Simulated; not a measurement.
## AlN: the change of phonon heat capacity and phonon entropy with temperature

Harmonic phonon free energy (zero-point part included), entropy and heat capacity at constant volume from interpolated force constants; periodic cell, basis, potentials, k mesh and filling as listed. The results are calculated, by an electronic-structure code.

Structure of every row (space group F-43m, No. 216):
```
AlN
1.0
      0.0000     2.1840     2.1840
      2.1840     0.0000     2.1840
      2.1840     2.1840     0.0000
Al N
1 1
Direct
  0.00000 0.00000 0.00000
  0.75000 0.75000 0.75000
```

Settings of every row: functional PBEsol; dispersion none; potentials PAW; wave cutoff 420 eV; density cutoff 1680 eV; k mesh 6x6x6; k shift 0x0x0; occupations fixed; smearing width 0 eV; spin none; phonon method finite displacements; phonon supercell 2x2x2; dipole term of polar modes included.

Limits: volume not checked for rest.

| row | temperature (K) | phonon heat capacity (k_B/atom) | phonon entropy (k_B/atom) | phonon free energy (meV/atom) |
| --- | --- | --- | --- | --- |
| 1 | 200 | 1.192 | 0.649 | 92.44 |
| 2 | 300 | 1.839 | 1.264 | 84.21 |
| 3 | 400 | 2.232 | 1.852 | 70.74 |
| 4 | 500 | 2.466 | 2.377 | 52.48 |
| 5 | 600 | 2.611 | 2.841 | 29.95 |
| 6 | 700 | ? | ? | ? |
| 7 | 800 | 2.77 | 3.616 | -25.95 |
| 8 | 900 | 2.816 | 3.945 | -58.55 |
| 9 | 1000 | 2.849 | 4.244 | -93.86 |

Question: what phonon heat capacity and phonon entropy should row 6 give?

Worked fit of phonon heat capacity. At high temperature a harmonic heat capacity falls short of its limit by a term in 1/T², so take t = (100 K / T)². The shown rows have t = 0.25, 0.11111, 0.0625, 0.04, 0.02778, 0.01562, 0.01235, 0.01. Least squares give phonon heat capacity = 2.9623 − 12.8888 × t + 23.274 × t² k_B/atom; a straight line predicts inner rows, each left out in turn, worse (root mean square 0.13 against 0.028 k_B/atom). The rows lie off it by -0.003, 0.021, -0.016, -0.018, -0.011, 0.003, 0.009, 0.013 (root mean square 0.013 k_B/atom), a smooth pattern that one more power would take up: the form is only approximate. The constant, 2.9623 k_B/atom, is to be held against the harmonic limit of 3 k_B an atom. The withheld row has t = 0.02041, so the fit gives 2.9623 − 12.8888 × (0.02041) + 23.274 × (0.02041)² = 2.709 k_B/atom.

The calculation gave 2.706 k_B/atom. The fit lies 0.003 k_B/atom (0.18 % of the column's range) above it; its largest miss of a shown row is 0.021 k_B/atom.

Worked fit of phonon entropy. Entropy rises as the heat capacity times the change of ln T, so take t = ln(T / 300 K). The shown rows have t = -0.4055, 0, 0.2877, 0.5108, 0.6931, 0.9808, 1.0986, 1.204. Least squares give phonon entropy = 1.2928 + 1.84002 × t + 0.52212 × t² k_B/atom; a straight line predicts inner rows, each left out in turn, worse (root mean square 0.13 against 0.024 k_B/atom). The rows lie off it by 0.016, -0.029, -0.013, 0.008, 0.022, 0.016, 0.001, -0.021 (root mean square 0.018 k_B/atom), a smooth pattern that one more power would take up: the form is only approximate. The slope at t = 0, 1.84 k_B/atom, estimates the heat capacity at 300 K. The withheld row has t = 0.8473, so the fit gives 1.2928 + 1.84002 × (0.8473) + 0.52212 × (0.8473)² = 3.227 k_B/atom.

The calculation gave 3.251 k_B/atom. The fit lies 0.024 k_B/atom (0.67 % of the column's range) below it; its largest miss of a shown row is 0.029 k_B/atom.

The other values of row 6: phonon free energy 3.67 meV/atom.

Timing: the run behind this (2 atoms in its input) took 15 s (wall time) on one thread of Arm Neoverse V2. The host was shared, so the time is rough. The program was a development build.
